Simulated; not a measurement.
## Density of states of CuI

```cif
data_structure
_symmetry_space_group_name_H-M 'P 1'
_symmetry_Int_Tables_number 1
_cell_length_a 4.3100
_cell_length_b 4.3100
_cell_length_c 7.0900
_cell_angle_alpha 90.000
_cell_angle_beta 90.000
_cell_angle_gamma 120.000
_cell_volume 114.06
loop_
_atom_site_label
_atom_site_type_symbol
_atom_site_fract_x
_atom_site_fract_y
_atom_site_fract_z
_atom_site_occupancy
Cu1 Cu 0.33333 0.66667 0.00000 1
Cu2 Cu 0.66667 0.33333 0.50000 1
I1 I 0.33333 0.66667 0.38500 1
I2 I 0.66667 0.33333 0.88500 1
```

The runs use the primitive cell with vectors (4.310, 0.000, 0.000), (-2.155, 3.733, 0.000), (0.000, 0.000, 7.090) Å, to which the k mesh refers.

The geometry is COD entry 9008867, unchecked; take it as a test cell.

Spin–orbit coupling is left out, though it moves levels of the heavy atoms by tenths of an eV or more.

The calculation used DFT, PBEsol, all-electron LAPW, scalar-relativistic.

Sampling and basis: a Γ-centred 11×11×6 k mesh, Fermi–Dirac smearing of 0.03 eV, basis error target 1 meV/atom, no spin polarisation.

(1) Which of the resolved shells contributes most in the top eV of the valence band?

(2) Where is the centre of the filled Cu 3d states between -13 eV and the top of the filled states?

(3) Tabulate the density of states.

Answers

(1) Cu 3d, with 65 % of all states there; I 5p follows with 32 %.

(2) -1.82 eV from the valence-band top.

(3) States per eV and cell, averaged over 0.4 eV, from -5.5 to 4.7 eV, with energies (bin centres) from the valence-band top; empty bins are left out. The partial columns, the largest 3 alone, are projections on Löwdin-orthogonalised atomic shells (those that the program's projection atoms carry: the occupied ones and, for some elements, an empty d or f shell; other empty shells have no column), summed over atoms of an element. Weights on diffuse s and p shells depend on that basis and aren't pure angular character.
```csv
E (eV),total,Cu 3d,I 5p,Cu 4s
-5.4,3.77,0.12,2.74,0.86
-5.0,4.53,0.27,3.24,0.91
-4.6,1.38,0.18,1.01,0.14
-4.2,4.68,0.71,3.77,0.12
-3.8,11.25,3.15,7.90,0.07
-3.4,4.39,1.44,2.89,0.02
-1.8,26.21,25.58,0.23,0.15
-1.4,10.03,8.64,1.05,0.08
-1.0,8.80,6.29,2.21,0.07
-0.6,4.03,2.52,1.39,0.03
-0.2,0.94,0.53,0.39,0.00
1.4,0.05,0.00,0.01,0.03
1.8,0.15,0.00,0.02,0.09
2.2,0.58,0.01,0.10,0.33
2.6,2.88,0.04,0.47,1.31
3.0,3.91,0.05,0.69,1.71
3.4,1.86,0.02,0.35,0.77
3.8,0.82,0.01,0.13,0.26
4.2,4.67,0.05,0.29,0.49
4.6,2.86,0.02,0.17,0.32
```

The run behind this (4 atoms in its input) took 5.4 min on one thread of Arm Neoverse V2, with a peak memory of 0.76 GiB. Launch command: `dft run input.yaml --threads 1 --pin off --max-ram 6144MiB --backend cpu --events-out ev --progress --plain --runs-dir out`. The host was shared, and the program was a development build.
